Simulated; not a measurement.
# NbS2Cl2 (database structure): how the settings move a single-point run

Question: which choices in the input matter for NbS2Cl2 (database structure)?

Computed with an electronic-structure code (reference: DFT PBE, plane waves, PAW, scalar-relativistic, no spin polarisation, unless a step's input says otherwise).

## (1) The structure to begin with

It takes space group C2/m (No. 12, monoclinic). The conventional cell has a = 6.360 Å, b = 11.236 Å, c = 6.781 Å, α = 90.00°, β = 111.06°, γ = 90.00°. Around Cl (site symmetry 1) lie 2 Nb at 2.63 to 2.64 Å. Around Nb (site symmetry 2) lie 4 S at 2.52 Å and 4 Cl at 2.63 to 2.64 Å. Around S (site symmetry m) lie 1 S at 2.02 Å and 2 Nb at 2.52 Å.

Structure file:

```cif
data_structure
_symmetry_space_group_name_H-M 'P 1'
_symmetry_Int_Tables_number 1
_cell_length_a 6.3603
_cell_length_b 6.4558
_cell_length_c 6.7807
_cell_angle_alpha 79.804
_cell_angle_beta 68.940
_cell_angle_gamma 60.488
_cell_volume 226.11
loop_
_atom_site_label
_atom_site_type_symbol
_atom_site_fract_x
_atom_site_fract_y
_atom_site_fract_z
_atom_site_occupancy
Cl1 Cl 0.42910 0.58460 0.23470 1
Cl2 Cl 0.98630 0.58460 0.76530 1
Cl3 Cl 0.57090 0.41540 0.76530 1
Cl4 Cl 0.01370 0.41540 0.23470 1
Nb1 Nb 0.12950 0.74100 0.00000 1
Nb2 Nb 0.87050 0.25900 0.00000 1
S1 S 0.85320 0.00000 0.32420 1
S2 S 0.14680 0.00000 0.67580 1
S3 S 0.65590 0.00000 0.14770 1
S4 S 0.34410 0.00000 0.85230 1
```

## (2) The reference run

The input, input.yaml:

```yaml
crystal:
  lattice:
    - [6.360276, 0.0, 0.0]
    - [3.180138, -5.618176, 0.0]
    - [2.43662, 0.0, -6.327795]
  atoms:
    - { symbol: Cl, position: [0.4291, 0.5846, 0.2347] }
    - { symbol: Cl, position: [0.9863, 0.5846, 0.7653] }
    - { symbol: Cl, position: [0.5709, 0.4154, 0.7653] }
    - { symbol: Cl, position: [0.0137, 0.4154, 0.2347] }
    - { symbol: Nb, position: [0.1295, 0.741, 0.0] }
    - { symbol: Nb, position: [0.8705, 0.259, 0.0] }
    - { symbol: S, position: [0.8532, 0.0, 0.3242] }
    - { symbol: S, position: [0.1468, 0.0, 0.6758] }
    - { symbol: S, position: [0.6559, 0.0, 0.1477] }
    - { symbol: S, position: [0.3441, 0.0, 0.8523] }
  symmetry: { tolerance: 0.0003 }
kpoints:
  mp_grid: { grid: [4, 4, 3], shift: [0, 0, 0] }
magnetization:
  spin_polarized: false
scf:
  occupations: { method: fermi_dirac }
hamiltonian:
  pseudopotentials: { kind: paw }
  xc: pbe
basis:
  ecutwfc: 420
output:
  forces: true
  stress: true
  eigenvalues: true
```

Launch:

```
$ dft run input.yaml --threads 1 --pin off --max-ram 2560MiB --backend cpu --events-out ev --progress --plain --runs-dir out
```

## (3) Changing settings: mp_grid.grid [5, 5, 4], mixing.algorithm broyden, mixing.beta 0.1

Edit input.yaml of step 2 so:

```diff
@@ -18,3 +18,3 @@
 kpoints:
-  mp_grid: { grid: [4, 4, 3], shift: [0, 0, 0] }
+  mp_grid: { grid: [5, 5, 4], shift: [0, 0, 0] }
 magnetization:
@@ -23,2 +23,3 @@
   occupations: { method: fermi_dirac }
+  mixing: { algorithm: broyden, beta: 0.1 }
 hamiltonian:
```

## (4) Variant: n_extra_bands 32, hubbard.sites [{species: Nb, l: d, u_eff: 8.0}], hubbard.double_counting fll, accuracy high

Edit input.yaml of step 2 so:

```diff
@@ -23,2 +23,3 @@
   occupations: { method: fermi_dirac }
+  n_extra_bands: 32
 hamiltonian:
@@ -26,2 +27,3 @@
   xc: pbe
+  hubbard: { sites: [{ species: Nb, l: d, u_eff: 8.0 }], double_counting: fll }
 basis:
@@ -32 +34,6 @@
   eigenvalues: true
+  write_density: true
+  write_potential: true
+  elf: true
+  volumetric_format: npy
+accuracy: high
```

## (5) Changing settings: symmetry.detect false, dr2_threshold 1.0e-09, tolerance left out

Edit input.yaml of step 2 so:

```diff
@@ -16,3 +16,3 @@
     - { symbol: S, position: [0.3441, 0.0, 0.8523] }
-  symmetry: { tolerance: 0.0003 }
+  symmetry: { detect: false }
 kpoints:
@@ -23,2 +23,3 @@
   occupations: { method: fermi_dirac }
+  convergence: { dr2_threshold: 1.0e-09 }
 hamiltonian:
```

## (6) Variant: chi_scale 0.3

Edit input.yaml of step 2 so:

```diff
@@ -23,2 +23,3 @@
   occupations: { method: fermi_dirac }
+  initial_density: { chi_scale: 0.3 }
 hamiltonian:
```

Before running it: what results should come out? Wanted: for each run, ending; energy change; pressure; gap; force.

**Answer**, as computed:

```tsv
run	ending	energy change	pressure (GPa)	gap (eV)	force (eV/Å)	cycles	time
reference	converged	0	-1.4	1.46	0.49	8	6.6 s
1: mp_grid.grid [5, 5, 4], mixing.algorithm broyden, mixing.beta 0.1	converged	0.0 meV/atom	-1.4	1.41	0.49	12	14 s
2: n_extra_bands 32, hubbard.sites [{species: Nb, l: d, u_eff: 8.0}], hubbard.double_counting fll, accuracy high	converged	+1.76 eV/atom (U changed: no physical gain or loss)	1.2	1.83	0.65	17	21 s
3: symmetry.detect false, dr2_threshold 1.0e-09, tolerance left out	converged	0.0 meV/atom	-1.4	1.46	0.49	10	15 s
4: chi_scale 0.3	converged	0.0 meV/atom	-1.4	1.46	0.49	13	13 s
```

Times don't compare one to one where runs were asked for different outputs or read a saved state (see the inputs); cycles may leave out searches for a lower state.

Residual by cycle in the longest SCF loop of each run; runs are numbered as in the table. The quantity is the density residual dr2, in eV.

```tsv
cycle	reference	run 1	run 2	run 3	run 4
1	0.0328	0.0328	18.5	0.0329	1.1e3
2	0.00557	0.0222	2.51	0.00558	282
4	6.6e-5	0.00269	0.0438	6.6e-5	2.52
5	6.7e-6	2.4e-4	0.0076	6.7e-6	0.635
7	1.0e-7	1.7e-5	5.0e-5	9.9e-7	0.0317
8	8.4e-9	1.3e-5	2.3e-5	1.7e-7	0.00377
10	-	4.9e-7	1.2e-6	5.0e-10	5.6e-5
11	-	1.2e-7	2.8e-7	-	6.5e-6
13	-	-	9.5e-8	-	9.4e-8
14	-	-	1.6e-8	-	-
16	-	-	6.7e-10	-	-
17	-	-	5.9e-11	-	-
```

**Reading.** Of the converged runs whose energies compare with the reference's, none moves it noticeably. A changed U is a change of model: its shifts are not errors of convergence.

Timing: 5 timed runs behind this (inputs of 10 atoms) took 6.6 to 21 s of wall time each (median 14 s), on one thread (processor not recorded). The program was a development build.
